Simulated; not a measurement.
**How fast does Cu move in BP?**

The calculation used DFT PBE, scalar-relativistic, plane waves, PAW. Settings: 420 eV cutoff, 2×2×2 k-mesh, shifted by half a step, Gaussian smearing of 0.02 eV, no spin polarisation.

Host crystal, relaxed:

```yaml
crystal:
  lattice:
    - [3.19974, 0.00000, 0.00000]
    - [-1.59987, 2.77106, 0.00000]
    - [0.00000, 0.00000, 5.30562]
  atoms:
    - { symbol: B, position: [0.66667, 0.33333, 0.50038] }
    - { symbol: B, position: [0.33333, 0.66667, 0.00038] }
    - { symbol: P, position: [0.66667, 0.33333, 0.87462] }
    - { symbol: P, position: [0.33333, 0.66667, 0.37462] }
```

In a supercell of 32 host sites, interstitial Cu hops to an equivalent place, moving 2.65 Å. Climbing-image nudged elastic band at fixed cell; the order of the saddle wasn't checked, and the small cell leaves errors of about a tenth of an eV.

A cell with an odd number of electrons and no spin polarisation is a metal by construction and may be lower with spin.

```csv
image,path (Å),E − E(0) (eV)
0,0.00,0.000
1,0.48,0.177
2,0.96,0.586
3,1.44,0.868
4,1.89,0.666
5,2.34,0.217
6,2.80,0.000
```

Question: What are the barriers forward and back, and what attempt frequency does the shape suggest?

Answer: Forward 0.87 eV, back 0.87 eV, the ends being level. For a sinusoidal profile E_b sin²(πx/l), with the Cu atom alone moving, ν = (1/l)√(E_b/2m) = 3.1×10¹² s⁻¹, within an order of magnitude of the customary 10¹³ s⁻¹; a true prefactor needs the vibrations at the minimum and at the saddle.

Question: With ν = 10¹³ s⁻¹, give the forward jump rate along this one path, the wait 1/k for that jump, the diffusivity D ≈ l²k and the distance √(Dt) covered in an hour at 300, 600 and 1000 K, taking the host as solid throughout.

Answer: k = ν exp(−E_b/k_BT):
```csv
T (K),k (1/s),wait (s),D (cm²/s),√(Dt) in 1 h (nm)
300,0.027,38,1.9×10⁻¹⁷,2.6
600,5.2×10⁵,1.9×10⁻⁶,3.6×10⁻¹⁰,1.1×10⁴
1000,4.2×10⁸,2.4×10⁻⁹,3.0×10⁻⁷,3.3×10⁵
```

D = l²k holds for six equivalent jumps in three dimensions (z l²k/6) and is a scale otherwise. Long-range transport needs a connected net of such jumps, and traps slow it. D is that of an interstitial already there. An error of 0.1 eV in the barrier changes k by a factor of 48 at 300 K and 3.2 at 1000 K.

Cost: 1 run of about 9 core-minutes, on Intel Xeon (Skylake/Cascade Lake) (shared hosts).